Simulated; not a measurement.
## LiPt under compression and expansion

```xyz
2
Lattice="2.7463 0.0000 0.0000 -1.3731 2.3783 0.0000 0.0000 0.0000 4.1705" Properties=species:S:1:pos:R:3 pbc="T T T"
Li    0.0000    0.0000    2.0852
Pt    1.3731    0.7928    0.0000
```

Conventional cell: a = 2.746 Å, b = 2.746 Å, c = 4.170 Å, α = 90.00°, β = 90.00°, γ = 120.00°. Li (atom 1) has 6 Pt at 2.62 Å and 6 Li at 2.75 Å as nearest neighbours. Around Pt (atom 2) lie 6 Li at 2.62 Å and 6 Pt at 2.75 Å.

The cell is the one relaxed in the Materials Project (mp-11807), not relaxed further here; entries there can be hypothetical.

Spin polarisation is left out, and whether a magnetic state lies lower isn't shown here.

No spin–orbit coupling, which matters for the heavy atoms here.

Methods: DFT, PBE, all-electron LAPW, scalar-relativistic; DFT, PBE, PAW with the program's default frozen-core files, scalar-relativistic.

For LAPW: a Γ-centred 14×14×8 k mesh, Fermi–Dirac smearing of 0.03 eV, basis error target 0.5 meV/atom, no spin polarisation. PAW takes a cutoff of 420 eV at this cell. The runs share mesh, smearing and spin set-up. Plane-wave (PAW) pressures include the program's estimate of the Pulay term.

The cell above is scaled evenly, with fractional coordinates and shape held.

```tsv
V/V(cell)	V (Å³/atom)	P, LAPW (GPa)	P, PAW (GPa)
0.9500	12.939	10.35	10.37
0.9750	13.279	?	?
1.0000	13.620	2.46	2.47
1.0250	13.960	-0.69	-0.68
1.0500	14.301	-3.40	-3.39
```

(1) Fill in the row V/V(cell) = 0.9750.

(2) What do Birch–Murnaghan fits to the pressures give?

Results:

(1) P, LAPW (GPa) = 6.12, P, PAW (GPa) = 6.13.

(2) LAPW: V0 = 13.88 Å³/atom, B0 = 123 GPa, B0′ = 5.0; PAW: V0 = 13.88 Å³/atom, B0 = 123 GPa, B0′ = 5.0.

Timing: 10 timed runs behind this (inputs of 2 atoms) took 3.2 to 39 s of wall time each (median 20 s), on one thread of Intel Xeon 6975P-C (Granite Rapids). Launch command: `dft run input.yaml --threads 1 --pin off --max-ram 2048MiB --backend cpu --events-out ev --progress --plain --runs-dir out`. The hosts were shared, and the program was a development build.
